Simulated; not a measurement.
**CaMnSi: computed DOS**

```
CELL_PARAMETERS angstrom
4.18140 0.00000 0.00000
0.00000 4.18140 0.00000
0.00000 0.00000 7.14290
ATOMIC_POSITIONS crystal
Ca 0.50000 0.00000 0.16360
Ca 0.00000 0.50000 0.83640
Mn 0.00000 0.00000 0.50000
Mn 0.50000 0.50000 0.50000
Si 0.50000 0.00000 0.71180
Si 0.00000 0.50000 0.28820
```

The cell comes from COD entry 1539683, which wasn't checked; take it as a given geometry.

Runs of this kind can end on a higher state of the open shell or of the magnetic order, so this needn't be the ground state of the method.

Computed with an electronic-structure code, DFT, PBE, all-electron LAPW, scalar-relativistic.

Numerical set-up: a Γ-centred 7×7×4 k mesh, Fermi–Dirac smearing of 0.05 eV, basis error target 0.5 meV/atom, spin-polarised from start moments Mn3 4, Mn4 4 μB, ending with a cell moment of 6.67 μB.

States per eV and cell, averaged over 0.4 eV, from -9.0 to 3.2 eV, with energies (bin centres) from the Fermi level; empty bins are left out. The partial columns, the largest 3 alone, are projections on Löwdin-orthogonalised atomic shells (those that the program's projection atoms carry: the occupied ones and, for some elements, an empty d or f shell; other empty shells have no column), summed over atoms of an element and both spins. Weights on diffuse s and p shells depend on that basis and aren't pure angular character.

```json
{"E (eV)": "-8.9", "spin-up": "0.23", "spin-down": "0.11", "Mn 3d": "0.00", "Si 3p": "0.01", "Si 3s": "0.14"}
{"E (eV)": "-8.5", "spin-up": "0.49", "spin-down": "0.50", "Mn 3d": "0.01", "Si 3p": "0.03", "Si 3s": "0.46"}
{"E (eV)": "-8.1", "spin-up": "0.59", "spin-down": "0.60", "Mn 3d": "0.02", "Si 3p": "0.04", "Si 3s": "0.66"}
{"E (eV)": "-7.7", "spin-up": "1.07", "spin-down": "1.08", "Mn 3d": "0.09", "Si 3p": "0.05", "Si 3s": "1.42"}
{"E (eV)": "-7.3", "spin-up": "2.62", "spin-down": "2.70", "Mn 3d": "0.36", "Si 3p": "0.04", "Si 3s": "4.26"}
{"E (eV)": "-4.5", "spin-up": "0.11", "spin-down": "0.00", "Mn 3d": "0.03", "Si 3p": "0.05", "Si 3s": "0.00"}
{"E (eV)": "-4.1", "spin-up": "3.31", "spin-down": "0.02", "Mn 3d": "0.91", "Si 3p": "1.44", "Si 3s": "0.12"}
{"E (eV)": "-3.7", "spin-up": "1.56", "spin-down": "2.00", "Mn 3d": "0.85", "Si 3p": "1.72", "Si 3s": "0.16"}
{"E (eV)": "-3.3", "spin-up": "2.00", "spin-down": "2.09", "Mn 3d": "1.40", "Si 3p": "1.81", "Si 3s": "0.16"}
{"E (eV)": "-2.9", "spin-up": "4.45", "spin-down": "0.67", "Mn 3d": "3.11", "Si 3p": "1.53", "Si 3s": "0.07"}
{"E (eV)": "-2.5", "spin-up": "5.94", "spin-down": "1.33", "Mn 3d": "4.66", "Si 3p": "1.93", "Si 3s": "0.06"}
{"E (eV)": "-2.1", "spin-up": "4.66", "spin-down": "2.38", "Mn 3d": "4.14", "Si 3p": "2.24", "Si 3s": "0.10"}
{"E (eV)": "-1.7", "spin-up": "6.40", "spin-down": "4.29", "Mn 3d": "6.26", "Si 3p": "3.57", "Si 3s": "0.13"}
{"E (eV)": "-1.3", "spin-up": "1.43", "spin-down": "2.08", "Mn 3d": "1.47", "Si 3p": "1.75", "Si 3s": "0.03"}
{"E (eV)": "-0.9", "spin-up": "1.61", "spin-down": "0.19", "Mn 3d": "0.71", "Si 3p": "0.74", "Si 3s": "0.02"}
{"E (eV)": "-0.5", "spin-up": "2.04", "spin-down": "2.41", "Mn 3d": "2.60", "Si 3p": "0.82", "Si 3s": "0.07"}
{"E (eV)": "-0.1", "spin-up": "2.81", "spin-down": "2.50", "Mn 3d": "2.98", "Si 3p": "1.15", "Si 3s": "0.06"}
{"E (eV)": "0.3", "spin-up": "2.03", "spin-down": "4.05", "Mn 3d": "3.28", "Si 3p": "1.19", "Si 3s": "0.05"}
{"E (eV)": "0.7", "spin-up": "1.16", "spin-down": "2.20", "Mn 3d": "1.75", "Si 3p": "0.58", "Si 3s": "0.04"}
{"E (eV)": "1.1", "spin-up": "1.41", "spin-down": "6.46", "Mn 3d": "4.78", "Si 3p": "0.47", "Si 3s": "0.06"}
{"E (eV)": "1.5", "spin-up": "1.72", "spin-down": "3.10", "Mn 3d": "2.22", "Si 3p": "0.39", "Si 3s": "0.05"}
{"E (eV)": "1.9", "spin-up": "1.09", "spin-down": "3.30", "Mn 3d": "1.93", "Si 3p": "0.55", "Si 3s": "0.03"}
{"E (eV)": "2.3", "spin-up": "1.17", "spin-down": "1.62", "Mn 3d": "0.96", "Si 3p": "0.28", "Si 3s": "0.05"}
{"E (eV)": "2.7", "spin-up": "0.94", "spin-down": "3.36", "Mn 3d": "1.60", "Si 3p": "0.35", "Si 3s": "0.09"}
{"E (eV)": "3.1", "spin-up": "2.06", "spin-down": "1.30", "Mn 3d": "0.39", "Si 3p": "0.22", "Si 3s": "0.12"}
```

Question: Which of the resolved shells contributes most within 0.3 eV of the Fermi level?

Answer: Mn 3d, with 56 % of all states there; Si 3p follows with 21 %.

Question: Where is the centre of the filled Mn 3d states between -14 eV and the top of the filled states?

Answer: -2.11 eV from the Fermi level.

The run behind this (6 atoms in its input) took 6.6 min of wall time on 2 threads (processor not recorded). The program was a development build.
